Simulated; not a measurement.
## SiO2: tuning --threads

Input of the first run (--threads 56); the others differ in this setting and in those tied to it:

File input.yaml:

```yaml
crystal:
  lattice:
    - [-5.1085, 3.97895, 2.47825]
    - [5.1085, -3.97895, 2.47825]
    - [5.1085, 3.97895, -2.47825]
  atoms:
    - { symbol: Si, position: [0.1434, 0.89817, 0.04157] }
    - { symbol: Si, position: [0.8566, 0.10183, 0.95843] }
    - { symbol: Si, position: [0.1434, 0.60183, 0.74523] }
    - { symbol: Si, position: [0.8566, 0.39817, 0.25477] }
    - { symbol: O, position: [0.90569, 0.90569, 0.0] }
    - { symbol: O, position: [0.90569, 0.40569, 0.5] }
    - { symbol: O, position: [0.0339, 0.70843, 0.82547] }
    - { symbol: O, position: [0.88296, 0.20843, 0.17453] }
    - { symbol: O, position: [0.12464, 0.7359, 0.23008] }
    - { symbol: O, position: [0.50582, 0.89456, 0.76992] }
    - { symbol: O, position: [0.12464, 0.39456, 0.88874] }
    - { symbol: O, position: [0.50582, 0.2359, 0.11126] }
hamiltonian:
  xc: pbe
  pseudopotentials: { kind: paw }
kpoints:
  mp_grid: { grid: [5, 5, 5] }
scf:
  occupations: { method: gaussian, width: 0.1 }
output:
  forces: true
  stress: true
  eigenvalues: true
```

Potentials or basis: built-in PAW.

Command:

```console
$ dft run input.yaml --threads 56 --pin off --max-ram 65536MiB --backend cpu --events-out ev --progress --plain --runs-dir out
```

Hardware: Arm Neoverse N1.

```
--threads  energy less the last converged row (meV/atom)  SCF cycles  wall time (s)  peak memory (GiB)
       56                                           0.00           7            1.4                1.4
       32                                           0.00           7            1.7                1.3
       16                                           0.00           7            2.8               0.97
        8                                           0.00           7            5.1               0.72
        4                                           0.00           7            9.6               0.59
        2                                           0.00           7             19               0.49
        1                                           0.00           7             37               0.46
```

Fastest here: 56 (1.4 s); slowest of those that converged: 1 (37 s). These are single runs, one after another on one machine, so differences under about a fifth mean little.

Caveat: odd divisions of the mesh miss points on the zone boundary, where band edges often lie, so the gap on the mesh can be too wide.
